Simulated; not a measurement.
# Hf₂N: how the free axis answers a strain

Hf₂N, P4_2/mnm, a = 5.352 Å, c = 3.262 Å. The structure is a Materials Project entry; whether it is the stable form wasn't checked. The program: PBE, PAW, 420 eV, Γ-centred 8×8×12 mesh on 6 atoms, Gaussian smearing 0.10 eV; no spin polarisation. Series: uniaxial strain along c, with a, b and atoms relaxed; x is the strain in per cent. y is the change of a in per cent of 5.352 Å.

```tsv
x (%)	y (%)
-3.0	?
-2.0	0.46
-1.0	0.23
0.0	0.00
1.0	-0.21
2.0	-0.43
3.0	-0.64
```

Problem. Fit y = c1 x + c2 x² to the other rows, say what c1 measures, and predict the missing y.

Solution. Least squares on the rows shown. y = −0.2228 x + 0.003434 x². So −c1 = 0.223 is Poisson's ratio for this pair of axes. At x = -3.0 the fit asked for gives 0.70 %. The run gave 0.70 %, the same to the digits shown.

Spin–orbit coupling is left out, which can shift energies with elements as heavy as these.

Wall-clock times with 6 atoms in the input, where recorded: PBE single point, 42 s; PBE cell relaxation (6 runs), 3.1 to 4.1 min each. They ran on one thread of Arm Neoverse V1. Each time covers all that its run computed. The hosts were shared with other jobs. The program was a development build.
